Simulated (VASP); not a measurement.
# HgSe (F-43m) in VASP: single point with PBE

Aim: the single point of HgSe with PBE.

Everything below comes from runs of VASP 6.6.1. Logs are shortened: lines on timing, memory, paths and dates and some standing lists are left out, and cuts for length are marked.

## (1) The crystal as given

Symmetry: F-43m, No. 216, cubic system. The conventional cell has a = 6.072 Å, b = 6.072 Å, c = 6.072 Å, α = 90.00°, β = 90.00°, γ = 90.00°. Around Hg (site symmetry -43m) lie 4 Se at 2.63 Å. Se (site symmetry -43m) has 4 Hg at 2.63 Å as nearest neighbours.

## (2) Single point, PBE

The input, INCAR:

```
SYSTEM = HgSe
PREC = Accurate
ENCUT = 520
EDIFF = 1E-6
ISMEAR = -1
SIGMA = 0.01
LREAL = .FALSE.
LASPH = .TRUE.
NELM = 100
ALGO = Normal
ISIF = 2
LWAVE = .FALSE.
LCHARG = .FALSE.
GGA = PE
NBANDS = 16
```

The input, KPOINTS:

```
regular mesh
0
G
  8 8 8
  0 0 0
```

The input, POSCAR:

```
HgSe
1.0
    0.0000000000      3.0360000000      3.0360000000
    3.0360000000      0.0000000000      3.0360000000
    3.0360000000      3.0360000000      0.0000000000
Hg Se
1 1
Direct
    0.0000000000      0.0000000000      0.0000000000
    0.7500000000      0.7500000000      0.7500000000
```

Potentials or basis: VASP PAW PBE potentials, release 64 (Hg, Se).

Command:

```console
> cat potpaw_PBE.64/Hg/POTCAR potpaw_PBE.64/Se/POTCAR > POTCAR
> mpirun -np 1 vasp_std > vasp.out
```

OUTCAR:

```text
SYSTEM = HgSe
   PREC = Accurate
   ENCUT = 520
   EDIFF = 1E-6
   ISMEAR = -1
   LREAL = .FALSE.
   LASPH = .TRUE.
   NELM = 100
   ISIF = 2
   GGA = PE

 ion  position               nearest neighbor table
   1  0.000  0.000  0.000-   2 2.63   2 2.63   2 2.63   2 2.63
   2  0.750  0.750  0.750-   1 2.63   1 2.63   1 2.63   1 2.63

  LATTYP: Found a face centered cubic cell.
 ALAT       =     6.0720000000

  Lattice vectors:

 A1 = (   0.0000000000,   3.0360000000,   3.0360000000)
 A2 = (   3.0360000000,   0.0000000000,   3.0360000000)
 A3 = (   3.0360000000,   3.0360000000,   0.0000000000)

Analysis of symmetry for initial positions (statically):
=====================================================================
 Subroutine PRICEL returns:
 Original cell was already a primitive cell.

 Routine SETGRP: Setting up the symmetry group for a
 face centered cubic supercell.

 Subroutine GETGRP returns: Found 24 space group operations
 (whereof 24 operations were pure point group operations)
 out of a pool of 48 trial point group operations.

The static configuration has the point symmetry T_d .

Analysis of symmetry for dynamics (positions and initial velocities):
=====================================================================
 Subroutine PRICEL returns:
 Original cell was already a primitive cell.

 Routine SETGRP: Setting up the symmetry group for a
 face centered cubic supercell.

 Subroutine GETGRP returns: Found 24 space group operations
 (whereof 24 operations were pure point group operations)
 out of a pool of 48 trial point group operations.

The dynamic configuration has the point symmetry T_d .

 Subroutine INISYM returns: Found 24 space group operations
 (whereof 24 operations are pure point group operations),
 and found     1 'primitive' translations

----------------------------------------------------------------------------------------

                                     Primitive cell

  volume of cell :      55.9674

  direct lattice vectors                    reciprocal lattice vectors
     0.000000000  3.036000000  3.036000000    -0.164690382  0.164690382  0.164690382
     3.036000000  0.000000000  3.036000000     0.164690382 -0.164690382  0.164690382
     3.036000000  3.036000000  0.000000000     0.164690382  0.164690382 -0.164690382

  length of vectors
     4.293552375  4.293552375  4.293552375     0.285252109  0.285252109  0.285252109

[... 79 lines left out ...]
   NELM   =    100;   NELMIN=  2; NELMDL= -5     # of ELM steps
   EDIFF  = 0.1E-05   stopping-criterion for ELM
   LREAL  =      F    real-space projection
   EDIFFG = 0.1E-04   stopping-criterion for IOM
   NSW    =      0    number of steps for IOM
   IBRION =     -1    ionic relax: 0-MD 1-quasi-New 2-CG
   NFREE  =      0    steps in history (QN), initial steepest desc. (CG)
   ISIF   =      2    stress and relaxation
   ISYM   =      2    0-nonsym 1-usesym 2-fastsym
   POTIM  = 0.5000    time-step for ionic-motion
   TEBEG  =    0.0;   TEEND  =   0.0 temperature during run
   PSTRESS=    0.0 pullay stress
   NELECT =      18.0000    total number of electrons
   NUPDOWN=      -1.0000    fix difference up-down
   EMIN   =  10.00;   EMAX   =-10.00  energy-range for DOS
   EFERMI =   0.00;   METHOD = LEGACY
   ISMEAR =    -1;   SIGMA  =   0.01  broadening in eV -4-tet -1-fermi 0-gaus
   EFERMI_NEDOS =   21; number of points for ismear=-14 and -15
   IALGO  =     38    algorithm
   IMIX   =      4    mixing-type and parameters
     AMIX     =   0.40;   BMIX     =  1.00
     AMIX_MAG =   1.60;   BMIX_MAG =  1.00
  volume/ion in A,a.u.               =      27.98       188.84
  Fermi-wavevector in a.u.,A,eV,Ry     =   1.121641  2.119594 17.117200  1.258079
  Thomas-Fermi vector in A             =   2.258296
   LORBIT       =      0    0 simple, 1 ext, 2 COOP (PROOUT), +10 PAW based schemes
   GGA     = PE    functional components
   LHFCALC =     F    Hartree Fock is set to
   AEXX    =    0.0000 exact exchange contribution
   IVDW    =     0    specifies the selected vdW correction
   LEPSILON=     F    determine dielectric tensor
   LRPA    =     F    only Hartree local field effects (RPA)
 non-spin polarized calculation
  energy-cutoff  :      520.00
  volume of cell :       55.97
 maximum number of plane-waves:      1540
   NGX = 15   NGY = 15   NGZ = 15

 number of electron      18.0000004 magnetization

 Free energy of the ion-electron system (eV)
  ---------------------------------------------------
  ext. energy  EPLUGINS =         0.00000000
  ---------------------------------------------------
  free energy    TOTEN  =        -4.00314146 eV

  energy without entropy =       -4.00306687  energy(sigma->0) =       -4.00310417

 E-fermi :   1.8062     XC(G=0):  -9.0717

 val. band max:        1.7992920044   @ k =   0.0000   0.0000   0.0000
 cond. band min:       2.4217590228   @ k =   0.1250   0.0000   0.0000
 fundamental gap:      0.6224670184
 Fermi energy:         1.8062234646

 k-point     1 :       0.0000    0.0000    0.0000
  band No.  band energies     occupation
      1     -11.7041      2.00000
      2      -5.4056      2.00000
      3      -5.4056      2.00000
      4      -5.4056      2.00000
      5      -4.6527      2.00000
      6      -4.6527      2.00000
[... 433 lines left out ...]
      3      -5.1233      2.00000
      4      -4.7065      2.00000
      5      -4.6333      2.00000
      6      -4.2579      2.00000
[... 8 lines left out ...]
     15      13.2243      0.00000
     16      14.0842      0.00000

 [... further k-points ...]

------------------------ aborting loop because EDIFF is reached ----------------------------------------

  FORCE on cell =-STRESS in cart. coord.  units (eV):
  Direction    XX          YY          ZZ          XY          YZ          ZX
  --------------------------------------------------------------------------------------
  -------------------------------------------------------------------------------------
  Total        1.8239780      1.8239780      1.8239780      0.0000000      0.0000000      0.0000000
  in kB       52.2149512     52.2149512     52.2149512      0.0000000      0.0000000      0.0000000
  external PRESSURE =      52.2149512 kB  Pullay stress =       0.0000000 kB

 VOLUME and BASIS-vectors are now :
 -----------------------------------------------------------------------------
  energy-cutoff  :      520.00
  volume of cell :       55.97
      direct lattice vectors                 reciprocal lattice vectors
     0.000000000  3.036000000  3.036000000    -0.164690382  0.164690382  0.164690382
     3.036000000  0.000000000  3.036000000     0.164690382 -0.164690382  0.164690382
     3.036000000  3.036000000  0.000000000     0.164690382  0.164690382 -0.164690382

 POSITION                                       TOTAL-FORCE (eV/Angst)
 -----------------------------------------------------------------------------------
      0.00000      0.00000      0.00000        -0.000000     -0.000000     -0.000000
      4.55400      4.55400      4.55400         0.000000      0.000000      0.000000
 -----------------------------------------------------------------------------------
    total drift:                                0.000000      0.000000      0.000000

  FREE ENERGIE OF THE ION-ELECTRON SYSTEM (eV)
  ---------------------------------------------------
  free  energy   TOTEN  =        -4.0031414624 eV

  energy  without entropy=       -4.0030668703  energy(sigma->0) =       -4.00310417
```

Wall time 8.3 s (1 thread of Intel Xeon 6975P-C (Granite Rapids), shared host); peak memory 0.18 GiB.

Results:

| Property | Result |
| --- | --- |
| Free energy | -4.0031 eV |
| Pressure | 5.2 GPa |
| Band gap on the k mesh | none (metal or under the smearing width) |

Levels at points of the mesh, in eV from the Fermi level:
```tsv
k point	band 6	band 7	band 8	band 9	band 10	band 11	band 12	band 13
(0.00, 0.00, 0.00)	-6.46	-0.94	-0.01	-0.01	-0.01	5.48	5.48	5.48
(0.50, 0.00, 0.00)	-6.13	-5.56	-0.99	-0.99	1.11	6.24	6.24	7.02
(0.50, 0.50, 0.00)	-6.09	-5.13	-2.33	-2.33	2.78	2.98	8.49	9.87
```

The run has no spin-orbit coupling, so splittings on Hg are missing.
